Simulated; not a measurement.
Crystal: BaP2Rh2.

```
Ba Rh P
1.0
    -1.97503    1.97503    6.39543
     1.97503   -1.97503    6.39543
     1.97503    1.97503   -6.39543
Ba Rh P
1 2 2
Direct
  0.00000 0.00000 0.00000
  0.25000 0.75000 0.50000
  0.75000 0.25000 0.50000
  0.34907 0.34907 0.00000
  0.65093 0.65093 0.00000
```

The cell is a database's computed one.

| Quantity | Value |
| --- | --- |
| Program | unnamed code |
| Task | relaxation of cell and atoms |
| Functional | revPBE |
| Dispersion | D3(BJ) |
| Potentials or basis | built-in PAW |
| Cutoff | 420 eV (not typed: the program's choice for these potentials) |
| k mesh | 9 × 9 × 9 |
| Occupations | fermi-dirac, width 0.05 eV |
| Spin | no spin polarisation |

At the start: volume 19.96 Å³/atom.

**Question.** Where does the relaxation end?

**Answer.** It ends after 5 steps and the volume is 18.91 Å³/atom (-5.2 %); space group I4/mmm (No. 139, to 0.05 Å).

The path:
| step | energy change (eV) | largest force (eV/Å) | volume (Å³) |
| --- | --- | --- | --- |
| 1 | 0.0000 | 0.3570 | 99.79 |
| 2 | -0.0602 | 0.3360 | 91.93 |
| 3 | -0.0875 | 0.0035 | 94.85 |
| 4 | -0.0880 | 0.0030 | 94.56 |
| 5 | -0.0864 | 0.0025 | 94.56 |

Final structure:
```cif
data_structure
_symmetry_space_group_name_H-M 'P 1'
_symmetry_Int_Tables_number 1
_cell_length_a 6.8039
_cell_length_b 6.8039
_cell_length_c 6.8039
_cell_angle_alpha 146.700
_cell_angle_beta 146.700
_cell_angle_gamma 47.808
_cell_volume 94.56
loop_
_atom_site_label
_atom_site_type_symbol
_atom_site_fract_x
_atom_site_fract_y
_atom_site_fract_z
_atom_site_occupancy
Ba1 Ba 0.00000 0.00000 0.00000 1
Rh1 Rh 0.25000 0.75000 0.50000 1
Rh2 Rh 0.75000 0.25000 0.50000 1
P1 P 0.35422 0.35422 0.00000 1
P2 P 0.64578 0.64578 0.00000 1
```

Caveat: the plane-wave basis is chosen anew once the cell has moved, so the energies of steps on either side of that aren't comparable; the PAW data sets come from PBE, with cores solved anew for the run's functional, which leaves a small shift of forces and pressure.

Time and hardware: the revPBE+D3(BJ) cell relaxation behind this (5 atoms in its input) took 11 s on 2 threads of AMD EPYC 9R45 (Zen 5), with a peak memory of 0.59 GiB. The command was `dft run input.yaml --threads 2 --pin off --max-ram 5632MiB --backend cpu --events-out ev --progress --plain --runs-dir out`. The host was shared, so the time is rough. The program was a development build.
